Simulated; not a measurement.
A vibration from a frozen displacement in SiO2

All numbers below come from DFT PBE, scalar-relativistic, plane waves, PAW. Cutoff 420 eV, Γ-centred 6×6×4 k-points, Gaussian smearing of 0.05 eV. No spin polarisation. Energies are free energies at this smearing, counted from the undisturbed cell; pressure is positive in compression.

Reference structure (relaxed at this level):

```yaml
crystal:
  lattice:
    - [5.02014, 0.00000, 0.00000]
    - [-2.51007, 4.34757, 0.00000]
    - [0.00000, 0.00000, 5.50896]
  atoms:
    - { symbol: Si, position: [0.47651, 0.00000, 0.33333] }
    - { symbol: Si, position: [0.00000, 0.47651, 0.66667] }
    - { symbol: Si, position: [0.52349, 0.52349, 0.00000] }
    - { symbol: O, position: [0.41446, 0.25578, 0.20544] }
    - { symbol: O, position: [0.74422, 0.15869, 0.53877] }
    - { symbol: O, position: [0.84131, 0.58554, 0.87211] }
    - { symbol: O, position: [0.25578, 0.41446, 0.79456] }
    - { symbol: O, position: [0.15869, 0.74422, 0.46123] }
    - { symbol: O, position: [0.58554, 0.84131, 0.12789] }
```

Atom 1 (Si) is moved by x along the Cartesian unit vector (-0.587, 0.684, -0.433); the cell and all other atoms stay fixed. The cell's volume is 120.24 Å³; the moved atoms weigh 28.085 u together and the others 152.164 u.

| x (Å) | ΔE (meV/cell) | total force on the moved atoms along the move (eV/Å) | pressure (GPa) |
| --- | --- | --- | --- |
| -0.2000 | 645.23 | 5.5064 | 1.6317 |
| -0.1500 | 390.56 | 4.6338 | 1.0299 |
| -0.1000 | 186.85 | 3.4606 | 0.5272 |
| -0.0500 | 50.32 | 1.9375 | 0.1754 |
| 0.0000 | 0.00 | -0.0001 | 0.0332 |
| 0.0500 | 58.68 | -2.4394 | 0.1679 |
| 0.1000 | 254.21 | -5.4968 | 0.6561 |
| 0.1500 | 621.19 | -9.3259 | 1.5842 |
| 0.1750 | 882.10 | -11.5896 | 2.2433 |
| 0.2000 | 1202.92 | -14.1242 | 3.0496 |

Task: What frequency belongs to this motion?

Result: The force constant is k = −dF/dx = 43.769 eV/Å², from the parabola through x = -0.0500, 0 and 0.0500. In every cell the moved atoms swing against the rest, so the mass is μ = m₁m₂/(m₁ + m₂) = 23.709 u, and ν̃ = 521.5 cm⁻¹ × √(|k|/μ) = 709 cm⁻¹. The pattern needn't be a normal mode: ν̃² is then a weighted mean of the squared nonzero frequencies at the zone centre of this cell, taken without macroscopic field, so it lies between the lowest and the highest of them.

Task: How far does the harmonic law reach?

Result: At x = -0.200 Å, kx²/2 = 875.38 meV against the computed 645.23 meV (-26.3 %): the well softens in this direction at large amplitude.

Time and hardware: 10 of the runs behind this (PBE single point; inputs of 9 atoms) took 5.6 to 8.8 s of wall time each (median 6.6 s), on 2 threads of Intel Xeon 6975P-C (Granite Rapids) or Intel Xeon at 2.5 GHz (Skylake/Cascade Lake). Launch command: `dft run input.yaml --threads 2 --pin off --max-ram 5120MiB --backend cpu --events-out ev --progress --plain --runs-dir out`. The hosts were shared, and the program was a development build.
